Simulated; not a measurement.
**One run on CrAgO2 (R-3m): anisotropy by the force theorem**

All numbers below come from DFT, PBE, PAW with the program's default frozen-core files, scalar-relativistic.

Command: `dft run input.yaml --threads 2 --pin off --max-ram 6144MiB --backend cpu --events-out ev --progress --plain --runs-dir out`

```yaml
crystal:
  lattice:
    - [1.4925, 0.8616952768, 6.17]
    - [-1.4925, 0.8616952768, 6.17]
    - [0.0, -1.7233905535, 6.17]
  atoms:
    - { symbol: Cr, position: [0.5, 0.5, 0.5], spin: 2.4 }
    - { symbol: Ag, position: [0.0, 0.0, 0.0] }
    - { symbol: O, position: [0.1119, 0.1119, 0.1119] }
    - { symbol: O, position: [0.8881, 0.8881, 0.8881] }
magnetization:
  spin_polarized: true
kpoints:
  mp_grid: { grid: [10, 10, 10] }
scf:
  occupations: { method: fermi_dirac, width: 0.05 }
  lower_state_search: "off"
hamiltonian:
  xc: pbe
  pseudopotentials: { kind: paw }
output:
  eigenvalues: false
  eigenstates:
    nscf_kmesh: { grid: [15, 15, 15] }
    top_band: c45
    magnetocrystalline_anisotropy:
      directions: [[0.0, 0.0, 1.0], [1.0, 0.0, 0.0], [0.8660254, 0.5, 0.0]]
```

Log:

```
settings of this run that can trade accuracy for cost: output.eigenvalues: false. Do not mix this run's numbers with those of runs without the same settings; the input reference describes each key
basis.fft_grid_basis auto: the FFT boxes are laid along the combinations [[1, 0, -1], [0, 1, -1], [0, 0, 1]] of the cell's own vectors, 2.985, 2.985 and 6.406 Å long. The dense box has 20×20×45 points. Along the cell's own vectors, as sized, it would have 45×45×45, 5.06 times as many. Of the 12 symmetry operations that the crystal satisfies within crystal.symmetry.tolerance (time reversal apart; o …
Engine: dft
Pseudopotentials: kind: paw
Pseudopotential: Cr, paw, valence charge 14, recommended cutoff 420 eV (normal), Cr.paw
Pseudopotential: Ag, paw, valence charge 19, recommended cutoff 420 eV (normal), Ag.paw
Pseudopotential: O, paw, valence charge 6, recommended cutoff 420 eV (normal), O.paw
Functional definition: PBE
  parameter kappa = 0.804
  parameter beta = 0.06672455060314922
  exchange = pbe_x(kappa = kappa, mu = beta*pi^2/3)
  correlation = pbe_c(beta = beta)
Crystal: 4 atoms, lattice volume = 47.611 Å³
Basis set: ecut = 420 eV, 915 PW (Γ), FFT grids on a1−a3, a2−a3, a3
Bands: 29, of which v1, the nominal top of the filled ones, is band 23 counted from 1 (22 counted from 0)
Symmetry: 12 space group operations
Space group: R-3m (ITA 166), of the structure as read, at distance tolerance 3.6e-5 Å
Magnetic group: BNS 166.97 (UNI 1327), of the structure as read, at distance tolerance 3.6e-5 Å
k-points: 116 of 1000
Non-local potential: Cr, projectors of the file, l = 0: 3, l = 1: 2, l = 2: 3, l = 3: 1
Non-local potential: Ag, projectors of the file, l = 0: 3, l = 1: 2, l = 2: 2, l = 3: 1
Non-local potential: O, projectors of the file, l = 0: 2, l = 1: 2, l = 2: 1
PAW form: soft (Blöchl's): semilocal exchange-correlation on the pseudo side does not see the compensation charge
PAW one-centre angular grid: Cr, 590 points (default); XC on 64 Gauss nodes
PAW one-centre angular grid: Ag, 590 points (default); XC on 64 Gauss nodes
PAW one-centre angular grid: O, 110 points (default); XC on 64 Gauss nodes
[...]
Harris-Foulkes:  -12103.512208 eV  (|F-HF|=1.10e-8)
Internal energy: -12103.512190 eV  (E = F + TS)
E sigma→0 (E₀):  -12103.512199 eV
Entropy (-TS):   -0.000017 eV (-0.004 meV/atom)
Fermi energy:    13.400343 eV
--- Per-component energies (eV) ---
  E_band       = -506.976257
  E_kinetic    = 1217.863403
  E_local      = -4609.978583  (includes V_loc(G=0)·N_el)
  E_nonlocal   = 258.425637
  E_hartree    = 1974.211028
  E_xc         = -470.188000
  E_vxc        = -598.785520  (∫ρ·V_xc dr)
  E_paw        = -5414.583335  (= ΣΔE_a)
  E_vpaw       = -722.939540  (= ΣTr[D̂ρ^β])
  E_aug_tail   = 0.005497  (compensation charges beyond the density's cutoff)
  E_ewald      = -5059.267837
  E_smearing   = -0.000017  (= −TS)
  E_closure    = 0.000000  (closes the sum)
  Σ components = -12103.512208   (vs F -12103.512208, Δ=0.00e0)
--- Band table (eV; the first three rows and the last of 232) ---
  k-point 0 ↑: bands = ["-78.7957", "-59.9227", "-42.3326", "-42.2248", "-42.2248", "-31.2754", "-31.2014", "-31.2014", "-6.9970", "-5.5219", "4.9529", "7.2403", "7.3270", "7.3270", "8.6313", "8.6313", "9.1545", "9.6131", "9.6131", "10.3745", "10.3745", "11.8534", "11.8534", "12.0044", "14.4659", "15.9107", "15.9107", "18.5911", "20.9457"]
  k-point 1 ↑: bands = ["-78.7950", "-59.9208", "-42.3316", "-42.2328", "-42.2268", "-31.2724", "-31.2185", "-31.2051", "-6.8996", "-5.5328", "5.0736", "7.0589", "7.3893", "7.4221", "8.5663", "8.7472", "9.3149", "9.5732", "9.6080", "9.8579", "10.1467", "11.9937", "12.0658", "12.0879", "14.6088", "15.6311", "15.8588", "19.0505", "21.2254"]
  k-point 2 ↑: bands = ["-78.7933", "-59.9160", "-42.3293", "-42.2539", "-42.2322", "-31.2658", "-31.2616", "-31.2150", "-6.6359", "-5.5639", "5.3914", "6.6307", "7.5493", "7.7526", "8.3729", "8.8713", "9.0513", "9.3151", "9.3267", "9.9389", "9.9441", "12.0863", "12.2841", "12.4412", "14.7648", "15.3052", "15.7556", "20.0395", "21.9441"]
  k-point 115 ↓: bands = ["-78.7844", "-56.9603", "-42.3167", "-42.2145", "-42.2145", "-28.3230", "-28.3204", "-28.3204", "-6.7853", "-5.6592", "6.5842", "7.0768", "7.4739", "8.0298", "8.0298", "8.6537", "8.6537", "8.9091", "8.9091", "11.0538", "11.0538", "14.9284", "14.9284", "15.4100", "15.7346", "17.0898", "17.0898", "17.6930", "21.9226"]
settings of this run that can trade accuracy for cost: output.eigenvalues: false. Do not mix this run's numbers with those of runs without the same settings; the input reference describes each key
```

magnetocrystalline_anisotropy.tsv:

```
# direction_x	direction_y	direction_z	energy_mev	energy_tetrahedra_mev	beyond_first_order_mev	atom_0_mev	atom_1_mev	atom_2_mev	atom_3_mev	spread_mev	spread_tetrahedra_mev	orbital_0_along_direction_mub	orbital_1_along_direction_mub	orbital_2_along_direction_mub	orbital_3_along_direction_mub
# format = dft-magnetocrystalline-anisotropy/3
# nscf_kmesh_grid = 15 15 15
# nscf_kmesh_shift = 0 0 0
# n_bands = 68
# occupation_method = fermi_dirac
# smearing_width_ev = 0.05
# xc_rung = gga
# a1_ang = 1.4925 0.8617 6.17
# a2_ang = -1.4925 0.8617 6.17
# a3_ang = 0 -1.7234 6.17
# atom = 0 Cr 0.5 0.5 0.5
# atom = 1 Ag 0 0 0
# atom = 2 O 0.1119 0.1119 0.1119
# atom = 3 O 0.8881 0.8881 0.8881
# kernel_functional = own
# kernel_scale = 1.0865
# goldstone_residual = 0.014391
# bands_end_over_fermi_ev = 44.67
# easy_direction_run = 0
# easy_direction_tetrahedra = 0
0	0	1	0	0	1.6492e-05	0	0	0	0	0	0	-0.029955	-0.00039468	0.0014265	0.0014265
1	0	0	0.032494	0.032482	1.3531e-05	0.044831	-0.012493	-0.00013482	-0.00013482	0.0018506	0.0018503	-0.032986	0.0008903	0.00079116	0.00079116
0.86603	0.5	0	0.032494	0.032482	1.3532e-05	0.044831	-0.012493	-0.00013482	-0.00013482	0.0018504	0.0018501	-0.032986	0.0008903	0.00079116	0.00079116
```

Site moments (μB): Cr1 2.40, Ag2 0.02, O3 0.01, O4 0.01. Cell moment 3.00 μB.

The magnetic group in the log treats spin as a scalar label, without spin–orbit coupling.

The runs typed with the search for lower states off end where their start leads. The magnetic state is the one that this cell and start allow. It needn't be the compound's measured order, which may need a larger cell or be absent.

It took 120 s on 2 threads of Arm Neoverse V2, with other jobs on the host, peak memory 1.2 GiB.
